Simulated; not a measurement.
**Nb3Si: pressure against volume**

The task here is to estimate one member of a computed series from the others.

Computed with an electronic-structure code (DFT LDA, scalar-relativistic, unless a step's input says otherwise).

### The structure to begin with

It takes space group Pm-3m (No. 221, cubic). The conventional cell has a = 4.220 Å, b = 4.220 Å, c = 4.220 Å, α = 90.00°, β = 90.00°, γ = 90.00°. Around Nb (site symmetry 4/mmm) lie 8 Nb at 2.98 Å and 4 Si at 2.98 Å. Si (site symmetry m-3m) has 12 Nb at 2.98 Å in its first shell of neighbours.

As a file:

```xyz
4
Lattice="4.2200 0.0000 0.0000 0.0000 4.2200 0.0000 0.0000 0.0000 4.2200" Properties=species:S:1:pos:R:3 pbc="T T T"
Nb    0.0000    2.1100    2.1100
Nb    2.1100    0.0000    2.1100
Nb    2.1100    2.1100    0.0000
Si    0.0000    0.0000    0.0000
```

Atoms are numbered in the order of the input: Nb1, Nb2, Nb3, Si4.

The first run:

Contents of input.yaml:

```yaml
crystal:
  lattice:
    - [4.1629659815, 0.0, 0.0]
    - [0.0, 4.1629659815, 0.0]
    - [0.0, 0.0, 4.1629659815]
  atoms:
    - { symbol: Nb, position: [0.0, 0.5, 0.5] }
    - { symbol: Nb, position: [0.5, 0.0, 0.5] }
    - { symbol: Nb, position: [0.5, 0.5, 0.0] }
    - { symbol: Si, position: [0.0, 0.0, 0.0] }
kpoints:
  mp_grid: { grid: [8, 8, 8] }
  band_path:
    path:
      - [0.0, 0.0, 0.0]
      - [0.0, 0.5, 0.0]
      - [0.5, 0.5, 0.0]
      - [0.0, 0.0, 0.0]
      - [0.5, 0.5, 0.5]
      - [0.0, 0.5, 0.0]
      - [0.5, 0.5, 0.5]
      - [0.5, 0.5, 0.0]
    npoints: 5
scf:
  occupations: { method: fermi_dirac, width: 0.05 }
hamiltonian:
  xc: lda
  pseudopotentials: { kind: all_electron, lapw: { basis_error: 0.001 } }
output:
  forces: true
  stress: true
  eigenvalues: true
```

The run is started by

```console
> dft run input.yaml --threads 1 --pin off --max-ram 4096MiB --backend cpu --events-out ev --progress --plain --runs-dir out
```

Among the steps run: Volume × 0.96, LAPW; Volume × 0.96, PAW; Volume × 0.96, crystal datasets; Volume × 0.99, LAPW; Volume × 0.99, PAW; Volume × 0.99, crystal datasets; Volume × 1.02, LAPW; Volume × 1.02, PAW; Volume × 1.02, crystal datasets; Volume × 1.06, LAPW; Volume × 1.06, PAW; Volume × 1.06, crystal datasets.

One table of the session follows, with a row left open; its other results are not shown here.

| method | volume (Å³/atom) | pressure (GPa) |
| --- | --- | --- |
| LAPW | 18.036 | -18.46 |
| LAPW | 18.600 | -21.87 |
| LAPW | 19.164 | -24.71 |
| LAPW | 19.915 | -27.74 |
| PAW | 18.036 | ? |
| PAW | 18.600 | -21.87 |
| PAW | 19.164 | -24.71 |
| PAW | 19.915 | -27.74 |
| crystal datasets | 18.036 | -18.46 |
| crystal datasets | 18.600 | -21.87 |
| crystal datasets | 19.164 | -24.71 |
| crystal datasets | 19.915 | -27.74 |

Estimate the missing values for PAW, 18.036.

**Answer.** pressure (GPa): -18.45. In the column «pressure (GPa)» it is the highest.

Limits of these values: Warnings in the runs' records: gradients without spin orbit, crystal datasets made.

Time and hardware: 12 timed runs behind this (inputs of 4 atoms) needed 4.1 to 52 s of wall time each (median 12 s), on one thread of Arm Neoverse V2. The hosts were shared, and the program was a development build.
